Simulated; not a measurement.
MgCdTe2: energy from the work of forces and stress

```
Mg Cd Te
1.0
    -3.25633    3.25633    6.52150
     3.25633   -3.25633    6.52150
     3.25633    3.25633   -6.52150
Mg Cd Te
2 2 4
Cartesian
  0.0000 3.2563 3.2607
  0.0000 0.0000 0.0000
  3.2563 0.0000 3.2607
  0.0000 0.0000 6.5215
  1.6282 1.6659 4.8911
  1.6282 1.5905 -1.6304
  1.5905 4.8845 1.6304
  1.6659 -1.6282 8.1519
```

All numbers below come from an electronic-structure code, DFT PBE, scalar-relativistic, plane waves, PAW.

Plane waves to 420 eV, a k mesh through Γ of 6×6×6 on the computed 8-atom cell and Gaussian smearing (0.02 eV); no spin polarisation.

At the start the stress (GPa, compression positive, xx yy zz yz xz xy) is 0.78 0.78 0.80 0.00 0.00 0.00 and the forces (eV/Å) are Mg1 (0.00, 0.00, 0.00); Mg2 (0.00, 0.00, 0.00); Cd3 (0.00, 0.00, 0.00); Cd4 (0.00, 0.00, 0.00); Te5 (0.00, 0.04, 0.00); Te6 (0.00, -0.04, 0.00); Te7 (-0.04, 0.00, 0.00); Te8 (0.04, 0.00, 0.00). Each variant moves atoms by u and then strains the cell by ε, so an atom ends at (r + u)(1 + ε); shears are tensor components, each standing twice in ε. The starting volume is 276.61 Å³.

Variant 1: strain (xx yy zz yz xz xy, %) 5.77 5.77 -3.23 0.00 0.00 0.00, moves (Å) Te5 (-0.209, 0.005, 0.035); Te6 (0.209, -0.005, 0.035); Te7 (-0.005, -0.209, -0.035); Te8 (0.005, 0.209, -0.035). There the stress is -1.76 -1.76 -0.25 0.00 0.00 0.00 GPa and the forces (eV/Å) are Mg1 (0.00, 0.00, 0.00); Mg2 (0.00, 0.00, 0.00); Cd3 (0.00, 0.00, 0.00); Cd4 (0.00, 0.00, 0.00); Te5 (1.08, 0.06, -0.17); Te6 (-1.08, -0.06, -0.17); Te7 (-0.06, 1.08, 0.17); Te8 (0.06, -1.08, 0.17).

Variant 2: strain (xx yy zz yz xz xy, %) 3.51 3.51 6.51 0.00 0.00 0.00, moves (Å) Te5 (0.000, 0.085, 0.000); Te6 (0.000, -0.085, 0.000); Te7 (-0.085, 0.000, 0.000); Te8 (0.085, 0.000, 0.000). There the stress is -2.81 -2.81 -3.25 0.00 0.00 0.00 GPa and the forces (eV/Å) are Mg1 (0.00, 0.00, 0.00); Mg2 (0.00, 0.00, 0.00); Cd3 (0.00, 0.00, 0.00); Cd4 (0.00, 0.00, 0.00); Te5 (0.00, -0.38, 0.00); Te6 (0.00, 0.38, 0.00); Te7 (0.38, 0.00, 0.00); Te8 (-0.38, 0.00, 0.00).

Variant 3: strain (xx yy zz yz xz xy, %) 1.11 1.11 -4.89 0.00 0.00 0.00, moves (Å) Te5 (0.000, -0.354, 0.000); Te6 (0.000, 0.354, 0.000); Te7 (0.354, 0.000, 0.000); Te8 (-0.354, 0.000, 0.000). There the stress is 4.18 4.18 5.79 0.00 0.00 0.00 GPa and the forces (eV/Å) are Mg1 (0.00, 0.00, 0.00); Mg2 (0.00, 0.00, 0.00); Cd3 (0.00, 0.00, 0.00); Cd4 (0.00, 0.00, 0.00); Te5 (0.00, 2.52, 0.00); Te6 (0.00, -2.52, 0.00); Te7 (-2.52, 0.00, 0.00); Te8 (2.52, 0.00, 0.00).

Task: Estimate each change of free energy from forces and stresses by the trapezoid rule along the path (r + tu)(1 + tε), t from 0 to 1, and compare with the computed change.

Result: The derivative of the energy along the path is −F·u(1 + tε) for the atoms and −V σ(1 + tε)⁻¹ : ε for the cell, with F, σ and V taken at t (σ positive in compression; 1 eV/Å³ = 160.2 GPa). Averaging t = 0 and t = 1 gives, in meV per atom:
| variant | work on atoms | work on cell | sum | computed |
| --- | --- | --- | --- | --- |
| 1 | 61.2 | 14.5 | 75.7 | 81.7 |
| 2 | 7.6 | 36.4 | 44.0 | 50.6 |
| 3 | 228.4 | 24.0 | 252.4 | 239.5 |

The rule is exact for a quadratic energy surface and overshoots a term ct³ by c/2, so the difference between the last two columns measures the net anharmonic part along the path (terms of opposite sign can cancel, and the finite basis adds a little): 5 to 13 % here.

Cost: 4 runs of about 5.7 core-minutes in all, on Arm Neoverse V2 (shared hosts).